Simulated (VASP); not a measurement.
# HfH2 (I4/mmm) in VASP: electric field gradients with PBE

Aim: the electric field gradients of HfH2 with PBE.

Program: VASP 6.6.1. These are calculated values, not measurements. Logs are shortened: lines on timing, memory, paths and dates and some standing lists are left out, and cuts for length are marked.

## (1) The structure

Symmetry: I4/mmm, No. 139, tetragonal system. The conventional cell has a = 3.478 Å, b = 3.478 Å, c = 4.361 Å, α = 90.00°, β = 90.00°, γ = 90.00°. Around Hf (site symmetry 4/mmm) lie 8 H at 2.05 Å. Around H (site symmetry -4m2) lie 4 Hf at 2.05 Å and 2 H at 2.18 Å.

## (2) Electric field gradients, PBE

Input file INCAR:

```
SYSTEM = HfH2
PREC = Accurate
ENCUT = 520
EDIFF = 1E-8
ISMEAR = -1
SIGMA = 0.03
LREAL = .FALSE.
LASPH = .TRUE.
NELM = 100
ALGO = Normal
ISIF = 2
LWAVE = .FALSE.
LCHARG = .FALSE.
GGA = PE
LEFG = .TRUE.
NBANDS = 13
```

Input file KPOINTS:

```
Automatic mesh
0
G
  12 12 12
  0 0 0
```

Input file POSCAR:

```
HfH2
1.0
   -1.7390000000      1.7390000000      2.1805000000
    1.7390000000     -1.7390000000      2.1805000000
    1.7390000000      1.7390000000     -2.1805000000
Hf H
1 2
Direct
    0.0000000000      0.0000000000      0.0000000000
    0.7500000000      0.2500000000      0.5000000000
    0.2500000000      0.7500000000      0.5000000000
```

Potentials or basis: VASP PAW PBE potentials, release 64 (Hf_pv, H).

On the command line:

```console
$ cat potpaw_PBE.64/Hf_pv/POTCAR potpaw_PBE.64/H/POTCAR > POTCAR
$ mpirun -np 1 vasp_std > vasp.out
```

OUTCAR:

```text
SYSTEM = HfH2
   PREC = Accurate
   ENCUT = 520
   EDIFF = 1E-8
   ISMEAR = -1
   LREAL = .FALSE.
   LASPH = .TRUE.
   NELM = 100
   ISIF = 2
   GGA = PE

 ion  position               nearest neighbor table
   1  0.000  0.000  0.000-   2 2.05   3 2.05   2 2.05   3 2.05   2 2.05   3 2.05   2 2.05   3 2.05

   2  0.750  0.250  0.500-   1 2.05   1 2.05   1 2.05   1 2.05
   3  0.250  0.750  0.500-   1 2.05   1 2.05   1 2.05   1 2.05

  LATTYP: Found a body centered tetragonal cell.
 ALAT       =     3.4780000000
 C/A-ratio  =     1.2538815411

  Lattice vectors:

 A1 = (  -1.7390000000,   1.7390000000,   2.1805000000)
 A2 = (   1.7390000000,  -1.7390000000,   2.1805000000)
 A3 = (   1.7390000000,   1.7390000000,  -2.1805000000)

Analysis of symmetry for initial positions (statically):
=====================================================================
 Subroutine PRICEL returns:
 Original cell was already a primitive cell.

 Routine SETGRP: Setting up the symmetry group for a
 body centered tetragonal supercell.

 Subroutine GETGRP returns: Found 16 space group operations
 (whereof 16 operations were pure point group operations)
 out of a pool of 16 trial point group operations.

The static configuration has the point symmetry D_4h.

Analysis of symmetry for dynamics (positions and initial velocities):
=====================================================================
 Subroutine PRICEL returns:
 Original cell was already a primitive cell.

 Routine SETGRP: Setting up the symmetry group for a
 body centered tetragonal supercell.

 Subroutine GETGRP returns: Found 16 space group operations
 (whereof 16 operations were pure point group operations)
 out of a pool of 16 trial point group operations.

The dynamic configuration has the point symmetry D_4h.

 Subroutine INISYM returns: Found 16 space group operations
 (whereof 16 operations are pure point group operations),
 and found     1 'primitive' translations

----------------------------------------------------------------------------------------

                                     Primitive cell

  volume of cell :      26.3764

  direct lattice vectors                    reciprocal lattice vectors
    -1.739000000  1.739000000  2.180500000     0.000000000  0.287521564  0.229305205
     1.739000000 -1.739000000  2.180500000     0.287521564  0.000000000  0.229305205
     1.739000000  1.739000000 -2.180500000     0.287521564  0.287521564  0.000000000

  length of vectors
     3.286764709  3.286764709  3.286764709     0.367762868  0.367762868  0.406616895

  position of ions in fractional coordinates (direct lattice)
     0.000000000  0.000000000  0.000000000
     0.750000000  0.250000000  0.500000000
     0.250000000  0.750000000  0.500000000

  ion indices of the primitive-cell ions
   primitive index   ion index
                 1           1
                 2           2
                 3           3

----------------------------------------------------------------------------------------

 KPOINTS: Automatic mesh

Automatic generation of k-mesh.
 Grid dimensions read from file:
 generate k-points for:   12   12   12

 Generating k-lattice:

  Cartesian coordinates                     Fractional coordinates (reciprocal lattice)
     0.000000000  0.023960130  0.019108767     0.083333333  0.000000000  0.000000000
     0.023960130  0.000000000  0.019108767     0.000000000  0.083333333  0.000000000
     0.023960130  0.023960130  0.000000000     0.000000000  0.000000000  0.083333333

  Length of vectors
     0.030646906  0.030646906  0.033884741

  Shift w.r.t. Gamma in fractional coordinates (k-lattice)
     0.000000000  0.000000000  0.000000000

 Subroutine IBZKPT returns following result:
[... 41 lines left out ...]
   ISTART =      0    job   : 0-new  1-cont  2-samecut
   ICHARG =      2    charge: 1-file 2-atom 10-const
   ISPIN  =      1    spin polarized calculation?
   LNONCOLLINEAR =      F non collinear calculations
   LSORBIT =      F    spin-orbit coupling
   LASPH  =      T    aspherical Exc in radial PAW
   ENCUT  =  520.0 eV  38.22 Ry    6.18 a.u.   6.11  6.11  6.11*2*pi/ulx,y,z
   NELM   =    100;   NELMIN=  2; NELMDL= -5     # of ELM steps
   EDIFF  = 0.1E-07   stopping-criterion for ELM
   LREAL  =      F    real-space projection
   EDIFFG = 0.1E-06   stopping-criterion for IOM
   NSW    =      0    number of steps for IOM
   IBRION =     -1    ionic relax: 0-MD 1-quasi-New 2-CG
   NFREE  =      0    steps in history (QN), initial steepest desc. (CG)
   ISIF   =      2    stress and relaxation
   ISYM   =      2    0-nonsym 1-usesym 2-fastsym
   POTIM  = 0.5000    time-step for ionic-motion
   TEBEG  =    0.0;   TEEND  =   0.0 temperature during run
   PSTRESS=    0.0 pullay stress
   NELECT =      12.0000    total number of electrons
   NUPDOWN=      -1.0000    fix difference up-down
   EMIN   =  10.00;   EMAX   =-10.00  energy-range for DOS
   EFERMI =   0.00;   METHOD = LEGACY
   ISMEAR =    -1;   SIGMA  =   0.03  broadening in eV -4-tet -1-fermi 0-gaus
   EFERMI_NEDOS =   21; number of points for ismear=-14 and -15
   IALGO  =     38    algorithm
   IMIX   =      4    mixing-type and parameters
     AMIX     =   0.40;   BMIX     =  1.00
     AMIX_MAG =   1.60;   BMIX_MAG =  1.00
  volume/ion in A,a.u.               =       8.79        59.33
  Fermi-wavevector in a.u.,A,eV,Ry     =   1.259109  2.379372 21.570088  1.585357
  Thomas-Fermi vector in A             =   2.392686
   LORBIT       =      0    0 simple, 1 ext, 2 COOP (PROOUT), +10 PAW based schemes
   GGA     = PE    functional components
   LHFCALC =     F    Hartree Fock is set to
   AEXX    =    0.0000 exact exchange contribution
   IVDW    =     0    specifies the selected vdW correction
   LEPSILON=     F    determine dielectric tensor
   LRPA    =     F    only Hartree local field effects (RPA)
 non-spin polarized calculation
  energy-cutoff  :      520.00
  volume of cell :       26.38
 maximum number of plane-waves:       740
   NGX = 13   NGY = 13   NGZ = 13

 number of electron      12.0000000 magnetization

 Free energy of the ion-electron system (eV)
  ---------------------------------------------------
  ext. energy  EPLUGINS =         0.00000000
  ---------------------------------------------------
  free energy    TOTEN  =       -18.14068341 eV

  energy without entropy =      -18.13879989  energy(sigma->0) =      -18.13974165

 E-fermi :   5.4000     XC(G=0): -11.3990

 val. band max:        5.3914129648   @ k =  -0.0833  -0.1667   0.0833
 cond. band min:       5.4005927644   @ k =  -0.0833   0.1667   0.0833
 fundamental gap:      0.0091797996
 Fermi energy:         5.4000319822

 k-point     1 :       0.0000    0.0000    0.0000
  band No.  band energies     occupation
      1     -25.6238      2.00000
      2     -25.6238      2.00000
      3     -25.5705      2.00000
      4      -5.9121      2.00000
      5       3.9364      2.00000
      6       4.9310      2.00000
      7       4.9310      2.00000
      8       5.7441      0.00002
      9       7.2415      0.00000
     10       8.5750      0.00000
     11      16.6085      0.00000
     12      17.2247      0.00000
     13      17.2247      0.00000
[... 354 lines left out ...]
  band No.  band energies     occupation
      1     -26.0516      2.00000
      2     -25.7553      2.00000
      3     -25.6691      2.00000
      4      -2.9389      2.00000
      5      -0.2309      2.00000
      6       4.0330      2.00000
      7       6.3585      0.00000
      8       8.3467      0.00000
      9       9.4174      0.00000
     10      11.7813      0.00000
     11      12.9067      0.00000
     12      14.7096      0.00000
     13      17.0136      0.00000

 [... further k-points ...]

------------------------ aborting loop because EDIFF is reached ----------------------------------------

  FORCE on cell =-STRESS in cart. coord.  units (eV):
  Direction    XX          YY          ZZ          XY          YZ          ZX
  --------------------------------------------------------------------------------------
  -------------------------------------------------------------------------------------
  Total       -0.1414565     -0.1414565     -0.3514933      0.0000000      0.0000000      0.0000000
  in kB       -8.5924737     -8.5924737    -21.3507132      0.0000000      0.0000000      0.0000000
  external PRESSURE =     -12.8452202 kB  Pullay stress =       0.0000000 kB

 VOLUME and BASIS-vectors are now :
 -----------------------------------------------------------------------------
  energy-cutoff  :      520.00
  volume of cell :       26.38
      direct lattice vectors                 reciprocal lattice vectors
    -1.739000000  1.739000000  2.180500000     0.000000000  0.287521564  0.229305205
     1.739000000 -1.739000000  2.180500000     0.287521564  0.000000000  0.229305205
     1.739000000  1.739000000 -2.180500000     0.287521564  0.287521564  0.000000000

 POSITION                                       TOTAL-FORCE (eV/Angst)
 -----------------------------------------------------------------------------------
      0.00000      0.00000      0.00000        -0.000000      0.000000      0.000000
     -0.00000      1.73900      1.09025         0.000000      0.000000      0.000000
      1.73900     -0.00000      1.09025         0.000000     -0.000000     -0.000000
 -----------------------------------------------------------------------------------
    total drift:                                0.000000      0.000000      0.000000

  FREE ENERGIE OF THE ION-ELECTRON SYSTEM (eV)
  ---------------------------------------------------
  free  energy   TOTEN  =       -18.1406834112 eV

  energy  without entropy=      -18.1387998858  energy(sigma->0) =      -18.13974165

 Electric field gradients (V/A^2)
---------------------------------------------------------------------
 ion       V_xx      V_yy      V_zz      V_xy      V_xz      V_yz
---------------------------------------------------------------------
   1      11.935    11.935   -23.871     0.001     0.000     0.000
   2       0.052     0.052    -0.104     0.002     0.002     0.002
   3       0.052     0.052    -0.104     0.002     0.002     0.002
---------------------------------------------------------------------

 Electric field gradients after diagonalization (V/A^2)
 (convention: |V_zz| > |V_xx| > |V_yy|)
----------------------------------------------------------------------
 ion       V_xx      V_yy      V_zz     asymmetry (V_yy - V_xx)/ V_zz
----------------------------------------------------------------------
   1      11.936    11.935   -23.871       0.000
   2       0.054     0.050    -0.104       0.034
   3       0.054     0.050    -0.104       0.034
----------------------------------------------------------------------

           NMR quadrupolar parameters

 Cq : quadrupolar parameter    Cq=e*Q*V_zz/h
 eta: asymmetry parameters     (V_yy - V_xx)/ V_zz
 Q  : nuclear electric quadrupole moment in mb (millibarn)
----------------------------------------------------------------------
 ion       Cq(MHz)       eta       Q (mb)
----------------------------------------------------------------------
   1      -0.058       0.000       1.000
   2      -0.000       0.034       1.000
   3      -0.000       0.034       1.000
----------------------------------------------------------------------
```

Wall time 24 s (1 thread of Intel Xeon Platinum 8488C (Sapphire Rapids), shared host); peak memory 0.18 GiB.

Results:

| Property | Result |
| --- | --- |
| Free energy | -18.1407 eV |
| Pressure | -1.3 GPa |
| Band gap on the k mesh | none (metal or under the smearing width) |

Stress tensor (GPa, compression positive):
```
-0.86  0.00  0.00
 0.00 -0.86  0.00
 0.00  0.00 -2.14
```

Levels at points of the mesh, in eV from the Fermi level:
| k point | band 3 | band 4 | band 5 | band 6 | band 7 | band 8 | band 9 | band 10 |
| --- | --- | --- | --- | --- | --- | --- | --- | --- |
| (0.00, 0.00, 0.00) | -30.97 | -11.31 | -1.46 | -0.47 | -0.47 | 0.34 | 1.84 | 3.17 |
| (0.50, 0.00, 0.00) | -31.02 | -8.44 | -5.31 | -0.81 | 0.57 | 3.78 | 4.47 | 4.79 |
| (0.50, 0.50, 0.00) | -31.13 | -6.69 | -5.86 | -4.13 | 3.93 | 4.13 | 5.24 | 6.37 |
| (0.50, 0.50, 0.50) | -31.28 | -7.74 | -4.48 | -3.80 | 4.53 | 4.66 | 4.66 | 5.55 |

Electric field gradients, principal values (V/Å²):
```csv
atom,Vxx,Vyy,Vzz
1 Hf,11.935,11.936,-23.871
2 H,0.050,0.054,-0.104
3 H,0.050,0.054,-0.104
```

The run has no spin-orbit coupling, so splittings on Hf are missing.
